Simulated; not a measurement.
# Rigid cleavage in Al$_{2}$Cu

Level of theory: DFT PBEsol, scalar-relativistic, plane waves, PAW. Settings: plane waves to 420 eV, k-mesh 13×13×5 (Γ-centred), Gaussian smearing 0.15 eV. No spin polarisation. Energies are free energies at this smearing, counted from the undisturbed cell; pressure is positive in compression.

The undisturbed cell (relaxed at this level; it needn't be the usual structure):

```
Al Cu
1.0
    -2.02463    2.02463   -2.86301
    -2.02463   -2.02463    2.86301
     0.00000    8.09853    5.72603
Al Cu
6 3
Direct
  0.00000 0.00000 0.91665
  0.33333 0.66667 0.24998
  0.66667 0.33333 0.58332
  0.33333 0.66667 0.74998
  0.66667 0.33333 0.08332
  0.00000 0.00000 0.41665
  0.66667 0.33333 0.83332
  0.00000 0.00000 0.16665
  0.33333 0.66667 0.49998
```

The cut lies on the cell's a–b face, a (1 1 1) plane (indices in the standard cell, whose axes needn't be the Cartesian ones shown) of area 14.20 Å², between layers 1.65 Å apart. Vector c is lengthened by d along the normal with the atoms' Cartesian places fixed: one unrelaxed cut a cell. The cell is metallic on the mesh throughout.

Q: Over the sampled range (-0.30 to 6.00), is the undisturbed cell the lowest point?

A: Yes, every other sampled point lies higher.

The scan:

```
d (Å) energy (J/m²)
-0.30           0.61
 0.00           0.00
 0.50           0.65
 1.00           1.53
 2.00           2.52
 3.00           2.86
 6.00           2.96
```

Cost: 7 runs of about 9 core-minutes in all, on Intel Xeon Platinum 8488C (Sapphire Rapids) (shared hosts).